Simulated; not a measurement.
A run of the program is set up as follows.

Contents of input.yaml:

```yaml
crystal:
  lattice:
    - [3.20775807, 0.0, 0.0]
    - [0.0, 3.20775807, 0.0]
    - [0.0, 0.0, 3.20775807]
  atoms:
    - { symbol: Au, position: [0.0, 0.0, 0.0] }
    - { symbol: Mn, position: [0.5, 0.5, 0.5], spin: 4.0 }
kpoints:
  mp_grid: { grid: [8, 8, 8] }
  band_path:
    path:
      - [0.0, 0.0, 0.0]
      - [0.0, 0.5, 0.0]
      - [0.5, 0.5, 0.0]
      - [0.0, 0.0, 0.0]
      - [0.5, 0.5, 0.5]
      - [0.0, 0.5, 0.0]
    npoints: 6
scf:
  occupations: { method: fermi_dirac, width: 0.05 }
hamiltonian:
  xc: pbesol
  pseudopotentials: { kind: all_electron, lapw: { basis_error: 0.001 } }
magnetization:
  spin_polarized: true
output:
  forces: true
  stress: true
  eigenvalues: true
```

Potentials or basis: all-electron LAPW, scalar-relativistic.

Launch:

```bash
$ dft run input.yaml --threads 2 --pin off --max-ram 6144MiB --backend cpu --events-out ev --progress --plain --runs-dir out
```

Task: What does it give for the net moment?

Result: 4.06 μB per cell.

Task: Predict the site moments.

Result: Au +0.06; Mn +3.94 μB.

Task: Predict the band gap along the path.

Result: None (metal or under the smearing width).

Levels at the corners of the path, in eV from the Fermi level:
Spin up:
```tsv
point	band 29	band 30	band 31	band 32	band 33	band 34
Γ	-1.47	-1.47	-1.47	6.11	6.11	6.11
X	-2.66	-2.19	-2.15	-1.27	12.01	12.01
M	-1.23	-1.23	-0.98	-0.98	2.44	5.02
Γ	-1.47	-1.47	-1.47	6.11	6.11	6.11
R	-1.87	-1.87	3.14	5.41	5.45	5.45
X	-2.66	-2.19	-2.15	-1.27	12.01	12.01
```
Spin down:
```csv
point,band 24,band 25,band 26,band 27,band 28,band 29,band 30,band 31
Γ,-3.95,-3.95,-3.95,0.84,0.84,1.85,1.85,1.85
X,-4.49,-4.01,-3.68,-2.09,-0.01,0.57,0.57,1.42
M,-4.76,-2.97,-1.49,-0.58,-0.58,1.16,1.89,1.89
Γ,-3.95,-3.95,-3.95,0.84,0.84,1.85,1.85,1.85
R,-2.92,-2.92,-1.25,-1.25,-1.25,2.19,2.19,3.11
X,-4.49,-4.01,-3.68,-2.09,-0.01,0.57,0.57,1.42
```

Caveat: spin-orbit coupling is left out, which moves the levels of the heavy elements.

A run of the PBEsol band structure behind this (2 atoms in its input) took 16 s on 2 threads of AMD EPYC 7R13 (Zen 3), with a peak memory of 0.53 GiB. The host was shared, so the time is rough. The program was a development build.
